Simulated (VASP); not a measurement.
ThS under changes of volume

One of the cells (23.389 Å³/atom); the others are scaled copies at fixed shape and fractional positions:

```
CELL_PARAMETERS angstrom
0.00000 2.85982 2.85982
2.85982 0.00000 2.85982
2.85982 2.85982 0.00000
ATOMIC_POSITIONS crystal
Th 0.00000 0.00000 0.00000
S 0.50000 0.50000 0.50000
```

```yaml
Program: VASP 6.6.1
Functional: PBE
Potentials_or_basis: VASP PAW PBE potentials, release 64 (Th, S)
Cutoff: 520 eV
k_mesh: 8 × 8 × 8
Occupations: fermi-dirac, width 0.05 eV
Spin: no spin polarisation
```

```csv
volume (Å³/atom),energy over the lowest point (meV/atom),pressure (GPa)
22.013,32.68,8.1
22.472,13.81,5.1
23.389,0.00,-0.1
23.848,?,?
24.306,12.87,-4.3
```

Q: What does the run at 23.848 Å³/atom give?

A: Energy over the lowest point 3.45 meV/atom; pressure -2.3 GPa.

Worked out: A Birch-Murnaghan fit of order 2 (a polynomial in V^(-2/3)) to the other rows has its minimum at 23.38 Å³/atom with B0 = V·E''(V) = 119 GPa. It gives 3.40 meV/atom at 23.848 Å³/atom, against the run's 3.45, and -dE/dV = -2.3 GPa, against -2.3.

Energies are extrapolated to zero smearing.

Run times: 5 timed runs behind this (PBE equation of state; inputs of 2 atoms) needed 18 to 24 s of wall time each (median 22 s), on one MPI rank of AMD EPYC 9R45 (Zen 5). Launch command: `mpirun -np 1 vasp_std > vasp.out`. The hosts were shared with other jobs.
